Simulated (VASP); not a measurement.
NiTe (Imgreite):

```
Ni Te
1.0
     3.95700    0.00000    0.00000
    -1.97850    3.42686    0.00000
     0.00000    0.00000    5.35400
Ni Te
2 2
Direct
  0.00000 0.00000 0.00000
  0.00000 0.00000 0.50000
  0.33333 0.66667 0.25000
  0.66667 0.33333 0.75000
```

- Program: VASP 6.6.1
- Task: relaxation of cell and atoms
- Functional: PBE
- Potentials or basis: VASP PAW PBE potentials, release 64 (Ni, Te)
- Cutoff: 600 eV
- k mesh: 10 × 10 × 6
- Occupations: gaussian, width 0.05 eV
- Spin: no spin polarisation

At the start: pressure 2.6 GPa; volume 18.15 Å³/atom.

Question: How do energy, volume and symmetry change on relaxing?

Answer: Over 16 steps the energy falls by 6.6 meV/atom and the volume is 18.55 Å³/atom (+2.2 %); space group P6_3/mmc (No. 194, to 0.05 Å).

Step by step:
```csv
step,energy change (eV),largest force (eV/Å),pressure (GPa),volume (Å³)
1,0.0000,0.0000,2.64,72.60
2,-0.0152,0.0000,-1.77,75.79
3,-0.0209,0.0000,-0.54,74.67
4,-0.0209,0.0000,-0.27,74.57
5,-0.0209,0.0000,-0.22,74.61
6,-0.0247,0.0000,-0.19,74.43
7,-0.0263,0.0000,0.01,74.24
8,-0.0263,0.0000,0.19,74.21
9,-0.0263,0.0000,0.13,74.22
10,-0.0263,0.0000,0.16,74.40
11,-0.0244,0.0000,-0.76,74.94
12,-0.0262,0.0000,-0.50,74.48
13,-0.0263,0.0000,-0.18,74.42
14,-0.0263,0.0000,-0.16,74.41
15,-0.0263,0.0000,-0.15,74.40
16,-0.0263,0.0000,0.06,74.21
```

Final structure:
```xyz
4
Lattice="4.0255 0.0000 0.0000 -2.0128 3.4862 0.0000 0.0000 0.0000 5.2880" Properties=species:S:1:pos:R:3 pbc="T T T"
Ni    4.0255    0.0000    5.2880
Ni    4.0255    0.0000    2.6440
Te    0.0000    2.3241    1.3220
Te    2.0128    1.1621    3.9660
```

The PBE cell relaxation behind this (4 atoms in its input) took 10 min of wall time on one MPI rank of AMD EPYC 9R45 (Zen 5). Command: `mpirun -np 1 vasp_std > vasp.out`. The host was shared with other jobs.
